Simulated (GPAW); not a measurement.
Crystal: PbO2.

```
Pb O
1.0
     0.00000    2.70199    2.70199
     2.70199    0.00000    2.70199
     2.70199    2.70199    0.00000
Pb O
1 2
Cartesian
  0.0000 0.0000 0.0000
  4.0530 4.0530 4.0530
  1.3510 1.3510 1.3510
```

The cell comes from a database or a generator and needn't be the stable form of this composition.

* Program: GPAW 26.7.0
* Task: relaxation of cell and atoms
* Functional: PBEsol
* Potentials or basis: PAW data sets generated in the run's folder for this functional
* Cutoff: 800 eV
* Basis: pw
* k mesh: 9 × 9 × 9
* Occupations: fermi-dirac, width 0.05 eV
* Spin: no spin polarisation

At the start: pressure -7.1 GPa; volume 13.15 Å³/atom.

Task: Where does the relaxation end?

Result: Over 4 steps the energy falls by 14.7 meV/atom and the volume is 12.50 Å³/atom (-5.0 %); space group Fm-3m (No. 225, to 0.05 Å).

Step by step:
| step | energy change (eV) | largest force (eV/Å) | pressure (GPa) | volume (Å³) |
| --- | --- | --- | --- | --- |
| 1 | 0.0000 | 0.0000 | -7.11 | 39.45 |
| 2 | -0.0132 | 0.0000 | -6.07 | 39.13 |
| 3 | -0.0437 | 0.0000 | 0.55 | 37.36 |
| 4 | -0.0440 | 0.0000 | -0.03 | 37.50 |

Final structure:
```yaml
crystal:
  lattice:
    - [0.00000, 2.65655, 2.65655]
    - [2.65655, 0.00000, 2.65655]
    - [2.65655, 2.65655, 0.00000]
  atoms:
    - { symbol: Pb, position: [0.00000, 0.00000, 0.00000] }
    - { symbol: O, position: [0.75000, 0.75000, 0.75000] }
    - { symbol: O, position: [0.25000, 0.25000, 0.25000] }
```

Caveat: the real-space grid changes only in steps as the cell moves.

Time and hardware: the PBEsol cell relaxation behind this (3 atoms in its input) needed 88 s on one thread of Arm Neoverse V2. The host was shared with other jobs, which can slow a run.
